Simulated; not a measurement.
# Calculated ²⁷Al nuclear quadrupole resonance for SrAl2Si2O8

Cell: a Materials Project structure (computed, not necessarily an observed phase).

Space group C2/c (No. 15); a = 13.2262, b = 13.1335, c = 8.4413 Å, β = 99.91°.

| site | Wyckoff | site symmetry | x | y | z |
| --- | --- | --- | --- | --- | --- |
| Sr | 8f | 1 | 0.3156 | 0.2513 | 0.2995 |
| Al5 | 8f | 1 | 0.8668 | 0.9271 | 0.6157 |
| Al9 | 8f | 1 | 0.5795 | 0.1290 | 0.5208 |
| Si13 | 8f | 1 | 0.6422 | 0.9242 | 0.3970 |
| Si17 | 8f | 1 | 0.5780 | 0.3630 | 0.5106 |
| O21 | 8f | 1 | 0.7499 | 0.8788 | 0.5038 |
| O25 | 8f | 1 | 0.6052 | 0.2497 | 0.4428 |
| O29 | 8f | 1 | 0.8599 | 0.1248 | 0.3052 |
| O33 | 8f | 1 | 0.6445 | 0.8745 | 0.2204 |
| O37 | 8f | 1 | 0.8815 | 0.0589 | 0.6154 |
| O41 | 8f | 1 | 0.6324 | 0.0476 | 0.3913 |
| O45 | 8f | 1 | 0.4540 | 0.3683 | 0.5069 |
| O49 | 8f | 1 | 0.4458 | 0.1233 | 0.5089 |

One atom of each set is listed; the run and its k-mesh use a cell of 52 atoms with edges of 9.32, 9.32, 8.44 Å.

The numbers come from a DFT calculation (PBE, plane waves and PAW, scalar-relativistic, 420 eV cutoff, Γ-centred 3×3×3 k-points, Fermi–Dirac smearing 0.02 eV).

²⁷Al: I = 5/2, Q = 146.6 mb (year-2017 value). Static lattice, zero field.

(1) At which frequencies do the ²⁷Al NQR lines lie?

Answers

(1) For I = 5/2 and η = 0 the lines are 3|C_Q|/20 and twice that; η pulls their ratio below 2. At large η the states mix, and weaker lines appear at sums of the main ones; lines under 5 % of the strongest are left out.

| site | atoms | V_zz (10²¹ V/m²) | C_Q (MHz) | η | line frequencies (MHz) |
| --- | --- | --- | --- | --- | --- |
| Al5 | 4 | 1.62 | 5.73 | 0.78 | 1.30, 1.57, 2.87 |
| Al9 | 4 | -0.96 | -3.41 | 0.86 | 0.821, 0.922, 1.74 |

The largest force is 0.3 eV/Å, so the atoms aren't at the calculated equilibrium and relaxing them would move these values.

Hardware: 1 thread of Arm Neoverse V1 (aarch64; 8 cores open to the job, memory cap 3.0 GiB, no GPU), a shared host with a load of 0.6 a core. Wall time 4.2 min, CPU time 4.2 min, peak memory 1.8 GiB.
